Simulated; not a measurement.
Input of a run:

input.yaml

```yaml
crystal:
  lattice:
    - [3.8855, 0.0, 0.0]
    - [-1.94275, 3.3649417064, 0.0]
    - [0.0, 0.0, 6.1846]
  atoms:
    - { symbol: Th, position: [0.667107, 0.341942, 0.759673] }
    - { symbol: Th, position: [0.328208, 0.668228, 0.236659] }
    - { symbol: "N", position: [0.669269, 0.3352, 0.352819] }
    - { symbol: "N", position: [0.336652, 0.661945, 0.646195] }
    - { symbol: "N", position: [-0.001837, -0.014716, -0.002] }
hamiltonian:
  xc: pbe
  pseudopotentials: { kind: paw }
kpoints:
  mp_grid: { grid: [8, 8, 5] }
scf:
  occupations: { method: fermi_dirac, width: 0.05 }
output:
  forces: true
  stress: true
  eigenvalues: true
```

Potentials or basis: built-in PAW.

The run is started by

```sh
$ dft run input.yaml --threads 2 --pin off --max-ram 5120MiB --backend cpu --events-out ev --progress --plain --runs-dir out
```

Question: Estimate the largest force.

Answer: 1.358 eV/Å.

Question: What does it give for the pressure?

Answer: 0.4 GPa.

Question: Predict the band gap on the k mesh.

Answer: None (metal or under the smearing width).

Stress tensor (GPa, compression positive):
```
 2.00 -0.13  0.03
-0.13  0.60 -0.36
 0.03 -0.36 -1.53
```

Caveat: the pressure holds a Pulay correction of +0.4 GPa for the finite cutoff; spin-orbit coupling is left out, which moves the levels of the heavy elements.

Cost: the PBE single point behind this (5 atoms in its input) took 14 s on 2 threads of Arm Neoverse V2, with a peak memory of 0.52 GiB. The host was shared, and the program was a development build.
